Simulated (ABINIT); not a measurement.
TiW:

```
CELL_PARAMETERS angstrom
1.59373 -2.25463 0.00000
1.59373 2.25463 0.00000
0.00000 0.00000 4.46812
ATOMIC_POSITIONS crystal
W 0.50000 0.50000 0.50000
Ti 0.00000 0.00000 0.00000
```

The cell comes from a database or a generator and needn't be the stable form of this composition.

- Program: ABINIT 10.8.3 (patched build)
- Task: relaxation of cell and atoms
- Functional: PBEsol
- Potentials or basis: PseudoDojo NC SR PBEsol v0.4.1 standard
- Cutoff: 1143 eV
- k mesh: 8 × 8 × 4
- Occupations: fermi-dirac, width 0.05 eV
- Spin: no spin polarisation

At the start: pressure -5.3 GPa; volume 16.06 Å³/atom.

**Question.** Where does the relaxation end?

**Answer.** Over 11 steps the energy falls by 9.8 meV/atom and the volume is 15.61 Å³/atom (-2.7 %); space group Cmmm (No. 65, to 0.05 Å).

The path:
```tsv
step	energy change (eV)	largest force (eV/Å)	pressure (GPa)	volume (Å³)
1	0.0000	0.0000	-5.28	32.11
2	-0.0134	0.0000	-2.16	31.59
3	-0.0176	0.0000	0.40	31.19
4	-0.0184	0.0000	0.52	31.17
5	-0.0196	0.0000	0.18	31.20
6	-0.0196	0.0000	0.02	31.23
7	-0.0196	0.0000	-0.04	31.24
8	-0.0196	0.0000	-0.07	31.24
9	-0.0196	0.0000	-0.05	31.23
10	-0.0196	0.0000	-0.01	31.23
11	-0.0196	0.0000	0.00	31.23
```

Final structure:
```
CELL_PARAMETERS angstrom
1.56086 -2.26439 0.00000
1.56086 2.26439 0.00000
0.00000 0.00000 4.41766
ATOMIC_POSITIONS crystal
W 0.50000 0.50000 0.50000
Ti 0.00000 0.00000 0.00000
```

Run time: the PBEsol cell relaxation behind this (2 atoms in its input) needed 4.8 min (wall time) on 4 MPI ranks of Intel Xeon 6975P-C (Granite Rapids). Command: `mpirun --bind-to none -np 4 abinit run.abi > log 2>&1`. The host was shared with other jobs.
